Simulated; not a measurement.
## Bi2Te3 with a Te vacancy — gradients around a point defect

Defect: a Te vacancy, cell charge +2, 19 atoms; a supercell of Bi2Te3 (space group R-3m) built from a Materials Project structure (computed, not necessarily an observed phase), with all atoms left at the host's positions.

```cif
data_Bi8Te11
_symmetry_space_group_name_H-M 'C2/m'
_symmetry_Int_Tables_number 12
_cell_length_a 15.3049
_cell_length_b 8.8363
_cell_length_c 11.0509
_cell_angle_alpha 90.000
_cell_angle_beta 103.346
_cell_angle_gamma 90.000
loop_
_atom_site_label
_atom_site_type_symbol
_atom_site_symmetry_multiplicity
_atom_site_Wyckoff_symbol
_atom_site_fract_x
_atom_site_fract_y
_atom_site_fract_z
Bi1 Bi 4 i 0.6984 0.0000 0.1905
Bi2 Bi 8 j 0.4484 0.2500 0.1905
Bi4 Bi 4 i 0.1984 0.0000 0.1905
Te9 Te 4 i 0.6084 0.0000 0.6504
Te10 Te 8 j 0.3584 0.2500 0.6504
Te12 Te 4 i 0.1084 0.0000 0.6504
Te13 Te 4 e 0.7500 0.2500 0.0000
Te15 Te 2 b 0.5000 0.0000 0.0000
```

One atom of each set is listed; the run and its k-mesh use a cell of 19 atoms with edges of 11.05, 22.10, 22.10 Å.

The vacancy sits at fractional position (0.0000, 0.0000, 0.0000).

Computed with an electronic-structure code: DFT, PBE, plane waves and PAW, scalar-relativistic, 420 eV cutoff, Γ-centred 5×3×3 k-points, Fermi–Dirac smearing 0.01 eV, cell charge +2.

C_Q = eQV_zz/h, which is 24.18 MHz for Q = 1 b and V_zz = 10²¹ V/m²; η = (V_xx − V_yy)/V_zz.

Moments used: Q(209Bi) = -516.0 mb. A dash for C_Q marks nuclei without such a moment.

The last gradient column comes from a run on the pure host: its own cell of 5 atoms at the same lattice, PBE, 9×9×9 k-points, atoms as given. Small differences can come from the two k-meshes.

Q: What gradients do the nuclei at and around the defect feel?

A: The run is not spin-polarised.

```tsv
site	atoms alike	distance (Å)	to the next image (Å)	V_zz (10²¹ V/m²)	η	C_Q (MHz)	V_zz (η) in the pure host
Bi2	4	3.27	7.05	12.65	0.10	-158	1.56 (0.00)
Bi4	2	3.27	7.05	12.37	0.11	-154	1.56 (0.00)
Te13	2	4.42	4.42	9.36	0.74	–	10.07 (0.00)
Te15	1	4.42	4.42	8.83	0.83	–	10.07 (0.00)
Te10	4	4.54	7.72	-5.46	0.95	–	-4.70 (0.00)
Te12	2	4.54	6.99	-6.39	0.52	–	-4.70 (0.00)
Bi1	2	5.50	5.50	1.52	0.66	-18.9	1.56 (0.00)
Te9	2	6.34	6.34	-0.78	0.03	–	-4.70 (0.00)
```

Against the pure host, among the host's own atoms, the gradient tensor moves most on Bi2 at 3.27 Å, by 13.04 along its most changed direction (V_zz from 1.56 to 12.65, now along another axis); on Te9, the farthest listed (6.34 Å), it moves by 3.95. On Bi2 and Bi4 the largest value lies along another axis than in the host, so the two V_zz can't be compared directly.

The defect repeats with the cell of 19 atoms, so it feels its images. Te13, Te15, Bi1 and Te9 lie about as near to a second image as to the first, so V_zz and η there (zeros too) aren't those beside a lone defect. The shape of the repeated cell lowers the symmetry of the defect's site from -3m to 2/m, so η and the spread among like neighbours partly reflect the cell. The gap on the mesh is only 0.11 eV, so the electronic state itself may be unsound. A uniform background compensates the cell's charge. Spin–orbit coupling is left out, which by the program's warning shifts gradients at and beside heavy atoms such as Bi by some per cent, and by up to a factor of two. With a gap of 0.1 eV on this mesh, small gradients can still move by 0.1 × 10²¹ V/m² or more as the k-mesh gets denser. The neighbours have not yet relaxed around the defect (largest force 0.39 eV/Å), and relaxing can change the values around it severalfold. Where η is near 1 the sign of V_zz means little.

Run times: of two timed runs behind this (inputs of 5 to 19 atoms), the shorter needed 74 s of wall time and the longer 1.7 min, on 1 to 4 threads of Arm Neoverse N1 or Arm Neoverse V1. Launch command of the longer: `dft run input.yaml --threads 1 --pin off --max-ram 3072MiB --backend cpu --events-out ev --progress --plain --runs-dir out`. The machines were shared, so the times are rough. The program was a development build.
